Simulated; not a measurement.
# A series in volume per atom on TiS

Results calculated with an electronic-structure code, not measured. Periodic Kohn-Sham DFT of a crystal at fixed atoms; pressure and stress are positive in compression; the energy is the free energy less that of spherical unpolarised free atoms; site moments are those in the method's own spheres, positive along +z.

Cell of the first row (space group P-6m2, No. 187):
```
TiS
1.0
      3.2010     0.0000     0.0000
     -1.6005     2.7722     0.0000
      0.0000     0.0000     3.1519
Ti S
1 1
Direct
  0.66667 0.33333 0.00000
  0.00000 0.00000 0.50000
```

Settings of every row: method frozen-core PAW; functional PBEsol; relativity scalar; k mesh 13x13x11; filling fermi-dirac; smearing width 0.05 eV; wave cutoff 420 eV; paw set soft_2.

Atom start moment: 0 on all atoms.

Limits: PAW files made with PBE; the cell comes from a prototype or a list of computed structures and needn't be the stable phase.

| row | volume per atom (Å³) | pressure (GPa) |
| --- | --- | --- |
| 1 | 13.985 | 3.935 |
| 2 | 14.572 | -2.698 |
| 3 | 14.87 | -5.537 |
| 4 | 15.167 | ? |
| 5 | 15.762 | -12.366 |

Question: what pressure should row 4 give?

Worked fit of pressure. Take u = (V_r/V)^(2/3) − 1 with V_r = 14.721 Å³ an atom, which is twice the finite (Eulerian) strain; such expansions in the strain, on which the Birch-Murnaghan equation of state is built, carry the rest volume and the bulk modulus. The shown rows have u = 0.03478, 0.00681, -0.00669, -0.04453. Least squares give pressure = −4.1576 + 211.439 × u + 609.22 × u² GPa; a straight line predicts inner rows, each left out in turn, worse (root mean square 0.62 against 0.017 GPa). The rows lie off it by 0.002, -0.009, 0.008, -0.001 (root mean square 0.0061 GPa). The pressure vanishes at u = 0.0187, or V = 14.32 Å³ an atom, and there the bulk modulus at fixed shape and fractions is B = −V dP/dV = (2/3)(1 + u) dP/du = 159 GPa. Letting shape and atoms relax would as a rule lower it, by much in layered, chain or molecular crystals. The withheld row has u = -0.0197, so the fit gives −4.1576 + 211.439 × (-0.0197) + 609.22 × (-0.0197)² = -8.087 GPa.

The calculation gave -8.075 GPa. The fit lies 0.012 GPa (0.074 % of the column's range) below it; its largest miss of a shown row is 0.009 GPa.

Cost: 5 timed runs behind this (inputs of 2 atoms) took 3.9 to 15 s of wall time each (median 4 s), on one thread of Intel Xeon Platinum 8488C (Sapphire Rapids). Launch command: `dft run input.yaml --threads 1 --pin off --max-ram 2048MiB --backend cpu --events-out ev --progress --plain --runs-dir out`. The hosts were shared, and the program was a development build.
